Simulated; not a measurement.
# TiO2 (I4_1/amd): from the first guess to the electronic structure

What volume does TiO2 (I4_1/amd) take, and is it a metal or an insulator at this level? The pressure is brought towards zero step by step, and the electronic structure follows.

Method: DFT PBE, scalar-relativistic, plane waves, PAW.

Spin polarisation is switched off on purpose; where the compound carries moments, volume, stiffness and gap are then not the real material's.

**The experiment to reproduce.**

**Q: What are the cell and the bond lengths?**

A: Anatase is tetragonal, space group I4₁/amd, with compiled cell edges a = 3.7842 Å and c = 9.5146 Å [6]. A compiled EXAFS result, taken at the Ti K edge, puts the six nearest oxygens at an average of 1.97 Å from titanium [7]; the shell in fact consists of four shorter and two slightly longer bonds. The handbook density of 3.84 g/cm³ [8] is a little over 1% below what this cell implies for stoichiometric TiO₂. The density therefore suits a rough check only.

**Q: Where does direct optical absorption set in?**

A: Ellipsometry at 20 K on an undoped single crystal shows a sharp peak at 3.79 eV for light polarized perpendicular to c, with an Urbach tail below it, and a broader feature at 4.61 eV [5]. For light polarized along c the peak is at 4.13 eV [5]. The 3.79 and 4.13 eV peaks stay in place in a crystal n-doped to 2 × 10¹⁹ cm⁻³ [5]. The source reports strongly bound excitons in anatase [5], so the 3.79 eV peak is not the direct quasiparticle gap, which lies higher by roughly 0.2 eV. The smallest gap is indirect and lies below the peak.

**Q: Where are the Raman lines?**

A: In a commercial powder with crystallites of about 200 nm, excited at 514.5 nm, the Eg modes are at 143.0 (at 298 K), 197.8 and 638.4 cm⁻¹, and the lower B1g mode is at 394.8 cm⁻¹, all at room temperature and within ±0.6 cm⁻¹ [2]. A single position, 516.1 cm⁻¹, is given for both A1g and the upper B1g mode [2], so it cannot test the splitting between them.

**Q: How do the infrared modes respond to strain?**

A: Single-crystal values quoted from earlier work put the two transverse Eu modes at 262.0 and 435 cm⁻¹, and the A2u mode at 367 cm⁻¹ [9]. Epitaxial films on (110) NdGaO₃, stretched in the plane and compressed along c, have lower Eu frequencies at room temperature. In a 20 nm film strained by 1.67% along a and 1.44% along b, the lower mode is at 242.7 or 244.6 cm⁻¹, depending on polarization, and the upper one at 425.8 or 424.9 cm⁻¹ [9]. In films of 80 and 100 nm, with strains of 0.8% or less, the lower mode lies between 252.8 and 257.3 cm⁻¹ [9]. The source regards the shifts in these two films as equal within error, and argues from the small Eu shifts that a dramatic softening of the A2u mode is unlikely [9].

**Q: What is its thermochemistry at room temperature?**

A: Compiled values give an enthalpy of formation from the elements of −224.6 kcal/mol at 298.15 K [1], a standard entropy of 49.9 J/(mol K) at 298 K [3] and a heat capacity Cp of 55.3 J/(mol K) at 298.15 K [4]. The enthalpy is too coarse a test for the energy difference between anatase and rutile, which is only a few kJ/mol.

Sources

[1] a printed reference work, on thermochemical properties of inorganic elements and compounds
[2] "Contactless Temperature Sensing at the Microscale Based on Titanium Dioxide Raman Thermometry" (2021, doi:10.3390/bios11040102)
[3] a printed reference work, on thermochemistry of titanium hydride, halides, oxides, carbide, nitride
[4] a printed reference work, on heat capacities of inorganic compounds
[5] "Strongly bound excitons in anatase TiO2 single crystals and nanoparticles" (2016, arXiv:1601.01244)
[6] a printed reference work, on octahedral connectivity and titanium dioxide polymorph structures
[7] a printed reference work, on structure of silica sonogels and aerogels
[8] a printed reference work, on physical properties and thermochemistry of common oxides
[9] "No clear evidence of ferroelectric order in tensile-strained anatase-TiO2 thin films grown on (110) NdGaO3 substrates" (2016, arXiv:1602.02571)

Compared below:

From a printed reference work, textbook, for a bulk crystal of TiO2: lattice constant a 3.7842 Å; lattice constant c 9.5146 Å.

The runs below are set against these values where they give the same quantity.

### Step 1. Starting point

Symmetry: I4_1/amd, No. 141, tetragonal system. Conventional cell: a = 3.784 Å, b = 3.784 Å, c = 9.515 Å, α = 90.00°, β = 90.00°, γ = 90.00°. Ti (site symmetry -4m2) is surrounded by 6 O at 1.93 to 1.98 Å. O (site symmetry 2mm) is surrounded by 3 Ti at 1.93 to 1.98 Å.

Structure file:

```cif
data_structure
_symmetry_space_group_name_H-M 'P 1'
_symmetry_Int_Tables_number 1
_cell_length_a 5.4582
_cell_length_b 5.4582
_cell_length_c 5.4582
_cell_angle_alpha 139.435
_cell_angle_beta 139.435
_cell_angle_gamma 58.713
_cell_volume 68.13
loop_
_atom_site_label
_atom_site_type_symbol
_atom_site_fract_x
_atom_site_fract_y
_atom_site_fract_z
_atom_site_occupancy
Ti1 Ti 0.00000 0.00000 0.00000 1
Ti2 Ti 0.75000 0.25000 0.50000 1
O1 O 0.20810 0.20810 0.00000 1
O2 O 0.95810 0.45810 0.50000 1
O3 O 0.54190 0.04190 0.50000 1
O4 O 0.79190 0.79190 0.00000 1
```

### Step 2. Relaxing cell and atoms

input.yaml

```yaml
crystal:
  lattice:
    - [-1.8921, 1.8921, 4.7573]
    - [1.8921, -1.8921, 4.7573]
    - [1.8921, 1.8921, -4.7573]
  atoms:
    - { symbol: Ti, position: [0.0, 0.0, 0.0] }
    - { symbol: Ti, position: [0.75, 0.25, 0.5] }
    - { symbol: O, position: [0.2081, 0.2081, 0.0] }
    - { symbol: O, position: [0.9581, 0.4581, 0.5] }
    - { symbol: O, position: [0.5419, 0.0419, 0.5] }
    - { symbol: O, position: [0.7919, 0.7919, 0.0] }
basis:
  ecutwfc: 420
  ecutrho_ratio: 4
kpoints:
  mp_grid: { grid: [10, 10, 10] }
hamiltonian:
  xc: pbe
scf:
  occupations: { method: gaussian, width: 0.05 }
output:
  forces: true
  stress: true
  eigenvalues: true
relax:
  f_tol: 0.01
  max_steps: 60
  cell: { stress_tol: 0.04 }
```

On the command line:

```console
> dft run input.yaml --threads 1 --pin off --max-ram 2560MiB --backend cpu --events-out ev --progress --plain --runs-dir out
```

The program printed:

```text
Warning: RAYON_NUM_THREADS=1 ignored (pool sized by the plan → 1); use --threads N
basis.fft_grid_basis auto: the FFT boxes are laid along the combinations [[1, 0, 1], [0, 1, 1], [0, 0, 1]] of the cell's own vectors, 3.784, 3.784 and 5.458 Å long. The dense box has 27×27×40 points. Along the cell's own vectors, as sized, it would have 40×40×40, 2.19 times as many. Of the 16 symmetry operations that the crystal satisfies within crystal.symmetry.tolerance (time reversal apart; of a slab, those that keep its plane) the dense box along the cell's own vectors carries 16, and the one as laid loses 14 of those. basis.fft_grid_basis: typed keeps the cell's own vectors: state it where this run's energies or levels are differenced outside the engine with another run's, or held beside a run that keeps those vectors.
Engine: dft, x86_64-unknown-linux-gnu
Pseudopotentials: kind: paw
Pseudopotential: Ti, paw, valence charge 12, recommended cutoff 420 eV (normal), Ti.paw
Pseudopotential: O, paw, valence charge 6, recommended cutoff 420 eV (normal), O.paw
Functional definition: PBE
  parameter kappa = 0.804
  parameter beta = 0.06672455060314922
  exchange = pbe_x(kappa = kappa, mu = beta*pi^2/3)
  correlation = pbe_c(beta = beta)
Crystal: 6 atoms, lattice volume = 68.125 Å³
Basis set: ecut = 420 eV, 1315 PW (Γ), FFT grids on a1+a3, a2+a3, a3, exchange–correlation on 54×54×80 points (8 copies of the dense FFT grid, shifted against one another)
Bands: 30, of which v1, the nominal top of the filled ones, is band 24 counted from 1 (23 counted from 0)
Symmetry: 16 space group operations
Space group: I41/amd (ITA 141), of the structure as read, at distance tolerance 4.1e-5 Å
k-points: 102 of 1000
Non-local potential: Ti, projectors of the file, l = 0: 3, l = 1: 2, l = 2: 3, l = 3: 1
Non-local potential: O, projectors of the file, l = 0: 2, l = 1: 2, l = 2: 1
PAW form: soft (Blöchl's): semilocal exchange-correlation on the pseudo side does not see the compensation charge
PAW one-centre angular grid: Ti, 590 points (default); XC on 64 Gauss nodes
PAW one-centre angular grid: O, 110 points (default); XC on 64 Gauss nodes
Initial density: superposition of atomic densities (neutral atoms: chi_scale 0, normalization atom), corrected by the library's trained network
Initial wavefunctions: pseudopotential atomic-orbital guess
Functional: x = pbe(κ = 0.804, μ = 0.2195149727645171), c = pbe(β = 0.06672455060314922)
SCF iter   1: F=—  HF=-7277.469270 eV  |F-HF|=—  |Δ(HF+E_count)|=         —  Δρ=3.44e-3  dr2=3.13e-3  ethr=1.77e-3  ⟨swp⟩=4.7  Hψ=12475  notcnv=0
preconditioner: auto → none  [insulator: Δε(μ)=2.152 eV  Ē_g=9.665 eV  σ=0.050 eV  W_gap=1.00  n_scr=14 (ndim 8)  ℏωp=25.4 eV  f_vac=0.102  D(μ)=0.00/eV (n_scr^D=0)  ε∞_Penn≈7.9]
SCF iter   2: F=—  HF=-7277.470920 eV  |F-HF|=—  |Δ(HF+E_count)|=   1.65e-3  Δρ=2.62e-3  dr2=3.47e-3  ethr=6.53e-6  ⟨swp⟩=2.9  Hψ=6680  notcnv=0  defer=169
SCF iter   3: F=—  HF=-7277.470789 eV  |F-HF|=—  |Δ(HF+E_count)|=   1.31e-4  Δρ=1.47e-3  dr2=1.01e-3  ethr=6.53e-6  ⟨swp⟩=2.0  Hψ=4789  notcnv=0  defer=169
SCF iter   4: F=—  HF=-7277.470904 eV  |F-HF|=—  |Δ(HF+E_count)|=   1.15e-4  Δρ=6.33e-4  dr2=1.75e-4  ethr=2.11e-6  ⟨swp⟩=2.1  Hψ=3514  notcnv=0  defer=169
SCF iter   5: F=—  HF=-7277.470941 eV  |F-HF|=—  |Δ(HF+E_count)|=   3.67e-5  Δρ=1.36e-4  dr2=8.08e-6  ethr=3.64e-7  ⟨swp⟩=2.0  Hψ=3789  notcnv=0  defer=169
SCF iter   6: F=—  HF=-7277.470801 eV  |F-HF|=—  |Δ(HF+E_count)|=   1.40e-4  Δρ=1.25e-5  dr2=2.57e-8  ethr=2.08e-10  ⟨swp⟩=7.0  Hψ=15246  notcnv=0
SCF iter   7: F=-7277.470801 eV  HF=-7277.470801 eV  |F-HF|=1.79e-10  |Δ(HF+E_count)|=   6.00e-8  Δρ=1.40e-6  dr2=7.89e-10  ethr=5.35e-11  ⟨swp⟩=1.9  Hψ=10095  notcnv=0
SCF 1 converged in 7 iterations: F = -7277.470801 eV  dr2 = 7.89e-10
relax step   1: F+E_penalty+E_count = -7277.47080114 eV  Δ(F+E_penalty+E_count) = +0.000e0 eV  max|allowed force component| = 1.020e-1 eV/Å  Δτ_max = 0.0000 Å  P = +5.169 GPa  Ω = 68.125 Å³  (7 SCF iters, dr2 threshold 1.00e-7 eV, accepted)
Crystal: 6 atoms, lattice volume = 69.316 Å³
Basis set: ecut = 420 eV, 1341 PW (Γ), FFT grids on a1+a3, a2+a3, a3, exchange–correlation on 54×54×80 points (8 copies of the dense FFT grid, shifted against one another)
Initial density: handed on by an earlier stage of this run
Initial wavefunctions: those handed on with the density
iter 1 solved again at ethr=1.03e-5 eV; its pass at ethr=3.10e-3 eV (dr2=4.93e-3 eV) is discarded
SCF iter   1: F=—  HF=-7277.491483 eV  |F-HF|=—  |Δ(HF+E_count)|=         —  Δρ=2.94e-3  dr2=5.28e-3  ethr=1.03e-5  ⟨swp⟩=1.2  Hψ=17725  notcnv=0
preconditioner: auto → none  [insulator: Δε(μ)=2.102 eV  Ē_g=9.528 eV  σ=0.050 eV  W_gap=1.00  n_scr=14 (ndim 8)  ℏωp=25.2 eV  f_vac=0.108  D(μ)=0.00/eV (n_scr^D=0)  ε∞_Penn≈8.0]
SCF iter   2: F=—  HF=-7277.491281 eV  |F-HF|=—  |Δ(HF+E_count)|=   2.02e-4  Δρ=2.92e-3  dr2=5.79e-3  ethr=1.03e-5  ⟨swp⟩=2.0  Hψ=5140  notcnv=0
SCF iter   3: F=—  HF=-7277.490320 eV  |F-HF|=—  |Δ(HF+E_count)|=   9.60e-4  Δρ=8.28e-4  dr2=4.83e-4  ethr=1.03e-5  ⟨swp⟩=2.0  Hψ=4900  notcnv=0
SCF iter   4: F=—  HF=-7277.490122 eV  |F-HF|=—  |Δ(HF+E_count)|=   1.99e-4  Δρ=2.35e-4  dr2=3.13e-5  ethr=1.01e-6  ⟨swp⟩=2.0  Hψ=4042  notcnv=0
SCF iter   5: F=—  HF=-7277.490137 eV  |F-HF|=—  |Δ(HF+E_count)|=   1.49e-5  Δρ=5.22e-5  dr2=9.26e-7  ethr=6.51e-8  ⟨swp⟩=2.0  Hψ=4669  notcnv=0
SCF iter   6: F=-7277.490137 eV  HF=-7277.490137 eV  |F-HF|=6.82e-9  |Δ(HF+E_count)|=   5.83e-7  Δρ=5.77e-6  dr2=1.90e-8  ethr=1.25e-9  ⟨swp⟩=5.5  Hψ=12266  notcnv=0
SCF 2 converged in 6 iterations: F = -7277.490137 eV  dr2 = 1.90e-8
relax step   2: F+E_penalty+E_count = -7277.49013726 eV  Δ(F+E_penalty+E_count) = -1.934e-2 eV  max|allowed force component| = 3.241e-2 eV/Å  Δτ_max = 0.0058 Å  P = +1.473 GPa  Ω = 69.316 Å³  energy of the carried Pulay correction = -5.025e-3 eV  (6 SCF iters, dr2 threshold 6.00e-7 eV, accepted)
Crystal: 6 atoms, lattice volume = 69.851 Å³
Basis set: ecut = 420 eV, 1349 PW (Γ), FFT grids on a1+a3, a2+a3, a3, exchange–correlation on 54×54×80 points (8 copies of the dense FFT grid, shifted against one another)
iter 1 solved again at ethr=2.39e-6 eV; its pass at ethr=3.10e-3 eV (dr2=1.15e-3 eV) is discarded
SCF iter   1: F=—  HF=-7277.491171 eV  |F-HF|=—  |Δ(HF+E_count)|=         —  Δρ=1.26e-3  dr2=9.30e-4  ethr=2.39e-6  ⟨swp⟩=2.4  Hψ=17095  notcnv=0
preconditioner: auto → Resta (q_TF=auto, 2.563 Å⁻¹)  ε∞=8.0  [insulator: Δε(μ)=2.110 eV  Ē_g=9.491 eV  σ=0.050 eV  W_gap=1.00  n_scr=22 (ndim 8)  ℏωp=25.1 eV  f_vac=0.107  D(μ)=0.00/eV (n_scr^D=0)  ε∞_Penn≈8.0]
SCF iter   2: F=—  HF=-7277.491021 eV  |F-HF|=—  |Δ(HF+E_count)|=   1.50e-4  Δρ=6.34e-4  dr2=3.05e-4  ethr=1.94e-6  ⟨swp⟩=2.0  Hψ=4692  notcnv=0
SCF iter   3: F=—  HF=-7277.490812 eV  |F-HF|=—  |Δ(HF+E_count)|=   2.09e-4  Δρ=2.99e-4  dr2=7.60e-5  ethr=6.34e-7  ⟨swp⟩=2.0  Hψ=3874  notcnv=0
SCF iter   4: F=—  HF=-7277.490814 eV  |F-HF|=—  |Δ(HF+E_count)|=   1.83e-6  Δρ=1.25e-4  dr2=1.78e-5  ethr=1.58e-7  ⟨swp⟩=2.0  Hψ=4691  notcnv=0
SCF iter   5: F=—  HF=-7277.490818 eV  |F-HF|=—  |Δ(HF+E_count)|=   4.13e-6  Δρ=2.77e-5  dr2=1.01e-6  ethr=3.70e-8  ⟨swp⟩=2.0  Hψ=4294  notcnv=0
SCF iter   6: F=-7277.490819 eV  HF=-7277.490819 eV  |F-HF|=5.68e-8  |Δ(HF+E_count)|=   1.15e-6  Δρ=6.14e-6  dr2=3.71e-8  ethr=1.25e-9  ⟨swp⟩=4.9  Hψ=11723  notcnv=0
SCF 3 converged in 6 iterations: F = -7277.490819 eV  dr2 = 3.71e-8
relax step   3: F+E_penalty+E_count = -7277.49081910 eV  Δ(F+E_penalty+E_count) = -6.818e-4 eV  max|allowed force component| = 5.928e-3 eV/Å  Δτ_max = 0.0044 Å  P = -0.023 GPa  Ω = 69.851 Å³  energy of the carried Pulay correction = -7.256e-3 eV  (6 SCF iters, dr2 threshold 6.00e-7 eV, accepted)
[... 10 lines left out ...]
relax step   4: F+E_penalty+E_count = -7277.49097655 eV  Δ(F+E_penalty+E_count) = -1.575e-4 eV  max|allowed force component| = 2.764e-3 eV/Å  Δτ_max = 0.0026 Å  P = -0.007 GPa  Ω = 69.877 Å³  energy of the carried Pulay correction = -7.367e-3 eV  (5 SCF iters, dr2 threshold 2.43e-7 eV, accepted)
[... 11 lines left out ...]
relax step   5: F+E_penalty+E_count = -7277.49980872 eV  Δ(F+E_penalty+E_count) = -8.832e-3 eV  max|allowed force component| = 2.492e-3 eV/Å  Δτ_max = 0.0000 Å  P = +0.221 GPa  Ω = 69.877 Å³  stress off target by 3.32e-1 GPa  SCF on the basis re-selected at this cell (its energy is not comparable with the rows above)  (7 SCF iters)
[... 9 lines left out ...]
relax step   6: F+E_penalty+E_count = -7277.49950967 eV  Δ(F+E_penalty+E_count) = +2.990e-4 eV  max|allowed force component| = 4.966e-4 eV/Å  Δτ_max = 0.0025 Å  P = +0.012 GPa  Ω = 69.984 Å³  energy of the carried Pulay correction = -4.515e-4 eV  (4 SCF iters, dr2 threshold 2.75e-7 eV, accepted)
[... 10 lines left out ...]
relax step   7: F+E_penalty+E_count = -7277.49989020 eV  Δ(F+E_penalty+E_count) = -3.805e-4 eV  max|allowed force component| = 5.236e-4 eV/Å  Δτ_max = 0.0000 Å  P = +0.018 GPa  Ω = 69.984 Å³  stress off target by 4.87e-2 GPa  SCF on the basis re-selected at this cell (its energy is not comparable with the rows above)  (7 SCF iters)
[... 10 lines left out ...]
relax step   8: F+E_penalty+E_count = -7277.49984740 eV  Δ(F+E_penalty+E_count) = +4.279e-5 eV  max|allowed force component| = 3.906e-5 eV/Å  Δτ_max = 0.0004 Å  P = +0.001 GPa  Ω = 69.994 Å³  energy of the carried Pulay correction = -4.613e-5 eV  (5 SCF iters, dr2 threshold 5.93e-9 eV, accepted)
iter 1 solved again at ethr=6.04e-9 eV; its pass at ethr=3.10e-3 eV (dr2=2.90e-6 eV) is discarded
SCF iter   1: F=—  HF=-7277.500112 eV  |F-HF|=—  |Δ(HF+E_count)|=         —  Δρ=6.60e-6  dr2=1.64e-8  ethr=6.04e-9  ⟨swp⟩=3.9  Hψ=22114  notcnv=0
SCF iter   2: F=—  HF=-7277.499923 eV  |F-HF|=—  |Δ(HF+E_count)|=   1.89e-4  Δρ=6.01e-6  dr2=2.41e-8  ethr=3.41e-11  ⟨swp⟩=3.0  Hψ=6217  notcnv=0
SCF iter   3: F=—  HF=-7277.499923 eV  |F-HF|=—  |Δ(HF+E_count)|=   3.12e-9  Δρ=2.55e-6  dr2=2.83e-9  ethr=3.41e-11  ⟨swp⟩=2.0  Hψ=3847  notcnv=0
SCF iter   4: F=—  HF=-7277.499923 eV  |F-HF|=—  |Δ(HF+E_count)|=  4.72e-10  Δρ=7.79e-7  dr2=2.71e-10  ethr=5.89e-12  ⟨swp⟩=2.0  Hψ=3602  notcnv=0
SCF iter   5: F=-7277.499923 eV  HF=-7277.499923 eV  |F-HF|=9.09e-12  |Δ(HF+E_count)|=  1.13e-10  Δρ=1.23e-7  dr2=1.09e-11  ethr=1.00e-12  ⟨swp⟩=3.8  Hψ=12064  notcnv=0
SCF 9 converged in 5 iterations: F = -7277.499923 eV  dr2 = 1.09e-11
relax step   9: F+E_penalty+E_count = -7277.49992328 eV  Δ(F+E_penalty+E_count) = -7.588e-5 eV  max|allowed force component| = 5.059e-5 eV/Å  Δτ_max = 0.0000 Å  P = +0.001 GPa  Ω = 69.994 Å³  stress off target by 5.69e-3 GPa  SCF on the basis re-selected at this cell (its energy is not comparable with the rows above)  (5 SCF iters)
basis re-selected at this cell: Δ(F+E_penalty+E_count) = -7.588e-5 eV, ΔP = +0.000 GPa vs the last step (what re-selecting the basis moved, of the pressure what is left beyond the Pulay correction that the steps carried, after the strain that the cell walked since its last selection, with what the two solves' SCF thresholds leave and, on support functions, any second-order correction that the steps lacked; it is no measure of the basis error at this ecutwfc). This SCF's stress stands 5.69e-3 GPa from its target on what of the cell is left free (relax.cell.stress_tol is 4.00e-2 GPa) and its largest allowed force component is 5.06e-5 eV/Å (relax.f_tol is 1.00e-2 eV/Å): within both
SCF converged after 5 iterations
Free energy (F): -7277.499923 eV
Harris-Foulkes:  -7277.499923 eV  (|F-HF|=9.09e-12)
Internal energy: -7277.499923 eV  (E = F + TS)
E sigma→0 (E₀):  -7277.499923 eV
Fermi energy:    8.031843 eV
--- Per-component energies (eV) ---
  E_band       = -471.316860
  E_kinetic    = 1244.859603
  E_local      = -3616.218975  (includes V_loc(G=0)·N_el)
  E_nonlocal   = 196.373684
  E_hartree    = 1401.105994
  E_xc         = -492.099630
  E_vxc        = -623.120298  (∫ρ·V_xc dr)
  E_paw        = -2721.733602  (= ΣΔE_a)
  E_vpaw       = -475.433060  (= ΣTr[D̂ρ^β])
  E_aug_tail   = 0.010155  (compensation charges beyond the density's cutoff)
  E_ewald      = -3289.797152
  E_smearing   = -0.000000  (= −TS)
  E_closure    = -0.000000  (closes the sum)
  Σ components = -7277.499923   (vs F -7277.499923, Δ=0.00e0)
--- Forces (eV/Å), atoms counted from 1 ---
  atom   1  Ti    -0.00000000    -0.00000000    -0.00000000
  atom   2  Ti     0.00000000    -0.00000000     0.00000000
  atom   3  O      0.00000000     0.00000000     0.00005059
  atom   4  O     -0.00000000    -0.00000000     0.00005059
  atom   5  O      0.00000000     0.00000000    -0.00005059
  atom   6  O      0.00000000    -0.00000000    -0.00005059
  max |Σ_I F_I| component: 8.02e-18 eV/Å
--- Stress (GPa, compression-positive) ---
       -0.001392      -0.000000       0.000000
       -0.000000      -0.001392      -0.000000
        0.000000      -0.000000       0.005691
  P = ⅓ Tr σ = 0.0010 GPa (0.010 kbar)
--- Band table (eV; the first three rows and the last of 102) ---
  k-point 0: bands = ["-49.4297", "-49.3780", "-25.8699", "-25.6536", "-25.6536", "-25.5917", "-25.5917", "-25.5150", "-10.5825", "-9.5625", "-9.4899", "-9.1085", "3.0907", "3.1950", "3.1950", "3.5974", "4.9836", "4.9836", "5.0110", "6.1801", "6.1801", "6.1889", "6.5536", "6.5536", "9.0991", "9.7664", "10.9565", "10.9565", "10.9617", "10.9617"]
  k-point 1: bands = ["-49.4281", "-49.3789", "-25.8687", "-25.6700", "-25.6593", "-25.6010", "-25.5920", "-25.5121", "-10.4903", "-9.5078", "-9.4512", "-9.0847", "2.9959", "3.0790", "3.0853", "3.6119", "4.7905", "5.0726", "5.1208", "5.9613", "5.9804", "6.0949", "6.2356", "6.6686", "9.5075", "9.8291", "10.5332", "10.7373", "10.7946", "10.9068"]
  k-point 2: bands = ["-49.4234", "-49.3816", "-25.8656", "-25.7097", "-25.6739", "-25.6254", "-25.5909", "-25.5101", "-10.2358", "-9.3702", "-9.3449", "-9.0241", "2.6280", "2.8467", "3.0386", "3.7081", "4.3873", "4.8720", "5.0799", "5.3422", "5.4047", "5.8468", "6.3812", "6.7737", "9.8642", "10.0883", "10.2569", "10.5607", "10.6001", "11.0303"]
  k-point 101: bands = ["-49.4039", "-49.4039", "-25.6953", "-25.6953", "-25.6740", "-25.6740", "-25.5710", "-25.5710", "-10.0379", "-10.0379", "-9.3560", "-9.3560", "3.2724", "3.2724", "3.3432", "3.3432", "5.0048", "5.0048", "5.6434", "5.6434", "5.7398", "5.7398", "6.8720", "6.8720", "9.4219", "9.4219", "10.6835", "10.6835", "11.2440", "11.2440"]
--- Relaxed structure (6 steps of the walk, 6 accepted, 3 SCFs on fresh bases) ---
  F+E_penalty+E_count = -7277.49992328 eV   max|allowed force component| = 5.059e-5 eV/Å   (the final SCF, on the basis selected at the relaxed cell)
  cell:  # Å, volume = 69.9942 Å³
    - [-1.8994290456170049, 1.8994290456170049, 4.850158242234207]
    - [1.8994290456170049, -1.8994290456170049, 4.850158242234207]
    - [1.8994290456170049, 1.8994290456170049, -4.850158242234207]
  atoms:
    - { symbol: Ti, position: [1.5193522551103985e-20, 1.519352255110397e-20, -3.14111275184054e-35] }
    - { symbol: Ti, position: [0.7499999999999999, 0.25000000000000006, 0.49999999999999994] }
    - { symbol: O, position: [0.2064582662399584, 0.2064582662399584, 1.1388737071422146e-34] }
    - { symbol: O, position: [0.9564582662399581, 0.45645826623995833, 0.49999999999999994] }
    - { symbol: O, position: [0.5435417337600416, 0.04354173376004158, 0.49999999999999994] }
    - { symbol: O, position: [0.7935417337600416, 0.7935417337600416, 4.4103080855913565e-34] }
```

Run time: 1.8 min. Hardware: 1 thread of Intel Xeon at 2.70GHz, shared host; peak memory 0.49 GiB.

The steps of the relaxation:

| step | energy from step 1 (meV/atom) | largest force component (eV/Å) | pressure (GPa) | volume (Å³/atom) |
| --- | --- | --- | --- | --- |
| 1 | 0.0 | 0.102 | 5.17 | 11.354 |
| 2 | -3.2 | 0.032 | 1.47 | 11.553 |
| 3 | -3.3 | 0.006 | -0.02 | 11.642 |
| 4 | -3.4 | 0.003 | -0.01 | 11.646 |
| 5 | -4.8 | 0.002 | 0.22 | 11.646 |
| 6 | -4.8 | 0.000 | 0.01 | 11.664 |
| 7 | -4.8 | 0.001 | 0.02 | 11.664 |
| 8 | -4.8 | 0.000 | 0.00 | 11.666 |
| 9 | -4.9 | 0.000 | 0.00 | 11.666 |

Step 1 is the start. Steps 5, 7 repeat a cell on a basis chosen anew, so the energy can jump there without a move. Step 9 repeats the geometry before it on a plane-wave basis chosen anew for the final cell, which leaves the energy as it was.

In short: volume 11.666 Å³/atom, pressure 0.00 GPa, gap on the mesh 2.14 eV.

### Step 3. The cell, before and after

The cell before and after:

| cell as typed | before | after | change |
| --- | --- | --- | --- |
| a (Å) | 5.458 | 5.544 | +1.6 % |
| b (Å) | 5.458 | 5.544 | +1.6 % |
| c (Å) | 5.458 | 5.544 | +1.6 % |
| α (°) | 139.43 | 139.93 | +0.50° |
| β (°) | 139.43 | 139.93 | +0.50° |
| γ (°) | 58.71 | 57.96 | -0.75° |
| volume (Å³/atom) | 11.354 | 11.666 | +2.7 % |
| shortest distance (Å) | 1.934 | 1.946 | +0.6 % |
| space group | I4_1/amd | I4_1/amd | same |

[end of part 1 of 2]
